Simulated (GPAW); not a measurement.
Crystal: LiO.

```xyz
2
Lattice="2.5381 0.0000 0.0000 0.0000 2.5381 0.0000 0.0000 0.0000 2.5381" Properties=species:S:1:pos:R:3 pbc="T T T"
O     0.0000    0.0000    0.0000
Li    1.2691    1.2691    1.2691
```

The cell comes from a database or a generator and needn't be the stable form of this composition.

| Item | Value |
| --- | --- |
| Program | GPAW 26.7.0 |
| Task | relaxation of cell and atoms |
| Functional | PBE |
| Dispersion | D3(BJ)+ATM |
| Potentials or basis | GPAW PAW data sets (gpaw-data 1.2.1) |
| Cutoff | 800 eV |
| Basis | pw |
| k mesh | 10 × 10 × 10 |
| Occupations | fermi-dirac, width 0.05 eV |
| Spin | no spin polarisation |

At the start: pressure -6.6 GPa; volume 8.18 Å³/atom.

**Question.** Where does the relaxation end?

**Answer.** Over 4 steps the energy falls by 13.2 meV/atom and the volume is 7.57 Å³/atom (-7.4 %); space group Pm-3m (No. 221, to 0.05 Å).

Step by step:
| step | energy change (eV) | largest force (eV/Å) | pressure (GPa) | volume (Å³) |
| --- | --- | --- | --- | --- |
| 1 | 0.0000 | 0.0000 | -6.60 | 16.35 |
| 2 | -0.0046 | 0.0000 | -6.08 | 16.23 |
| 3 | -0.0261 | 0.0000 | 0.73 | 15.02 |
| 4 | -0.0264 | 0.0000 | -0.06 | 15.14 |

Final structure:
```
O Li
1.0
     2.47376    0.00000    0.00000
     0.00000    2.47376    0.00000
     0.00000    0.00000    2.47376
O Li
1 1
Cartesian
  0.0000 0.0000 0.0000
  1.2369 1.2369 1.2369
```

Caveat: the data sets keep Ga 3d, Li 1s and Be 1s frozen, and some such compounds lay over 1.5 % in volume off other programs; the real-space grid changes only in steps as the cell moves; an odd number of electrons without spin polarisation forces a metal; a magnetic or distorted state may lie lower; pairwise dispersion overbinds metals, which lowers pressure and volume.

The GPAW run behind this (2 atoms in its input) needed 23 s on one thread of Intel Xeon 6975P-C (Granite Rapids). The host was shared with other jobs, which can slow a run.
